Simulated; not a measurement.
## Hg on a Zn site in ZnF₂

These are results of DFT PBE, scalar-relativistic, plane waves, PAW, not measurements. Settings: 420 eV cutoff, 2×2×2 k-mesh, shifted by half a step, Gaussian smearing of 0.01 eV, collinear spin in charge +1, -1 alone.

Host crystal, relaxed:

```
Zn F
1.0
     4.79987    0.00000    0.00000
     0.00000    4.79987    0.00000
     0.00000    0.00000    3.17548
Zn F
2 4
Cartesian
  2.3999 2.3999 1.5877
  0.0000 0.0000 0.0000
  3.3389 3.3389 0.0000
  3.8609 0.9390 1.5877
  1.4610 1.4610 0.0000
  0.9390 3.8609 1.5877
```

Supercell of 48 atoms, rows in host cell vectors: -1 -1 2; -1 1 -2; 1 -1 -2. Atoms relax at the host's cell, keeping the symmetry that the supercell leaves at the site. The cell is small, so energies carry finite-size errors of tenths of an eV. The host's Kohn–Sham gap is 3.52 eV. Atoms are taken from and returned to the elements' standard states. Charged cells are corrected for image charges with the computed static dielectric tensor (mean 8.6) and aligned with the host's potential at far atoms (alignment terms reach 0.45 eV; the program doubts the alignment in some charges, where it is up to 0.45 eV). No band-filling term is added, and the Fermi level counts from the host's valence band top.

Spin-orbit coupling is left out, which matters for the bands and energies of heavy elements.

Defect: Hg on a Zn site set at (0.500, 0.500, 0.500) of the host cell. Before relaxation its nearest neighbours are 6 F at 2.07 Å.

| charge | E_f at the valence band top (eV) | over the neutral state (eV) | moment (μB) | largest move (Å) | atoms near the site |
| --- | --- | --- | --- | --- | --- |
| +1 | 3.21 | 0.02 | 1.00 | 0.20 | 2 F at 2.17 Å, 4 F at 2.26 Å |
| 0 | 3.18 | 0.00 | 0.00 | 0.23 | 2 F at 2.26 Å, 4 F at 2.29 Å |
| -1 | 7.06 | 3.88 | 0.50 | 0.34 | 2 F at 2.33 Å, 4 F at 2.40 Å |

Among the charges computed the stable one is 0 at the valence band top and stays so across the gap. In charge +1, -1 the extra carrier would gain by moving to a band edge of the host, so it isn't bound in the gap. Without the alignment that the program doubts, the level (+1/0) would lie at 0.21 eV, inside the gap, so these runs don't decide whether the defect changes charge there. Fractional moments come from partly filled bands of the small cell.

Time and hardware: 7 of the runs behind this needed 3.8 s to 4.3 min of wall time each (median 12 s), on 1 to 4 threads of Arm Neoverse V1 or Arm Neoverse V2 (where recorded). Among them: PBE single point, 8.9 s on 4 threads; PBE relaxation (3 runs), 94 s to 4.3 min each on 4 threads. Launch command of the longest: `dft run input.yaml --threads 4 --pin off --max-ram 6144MiB --backend cpu --events-out ev --progress --plain --runs-dir out`. Each time covers all that its run computed. Some machines were shared with other jobs. The program was a development build.
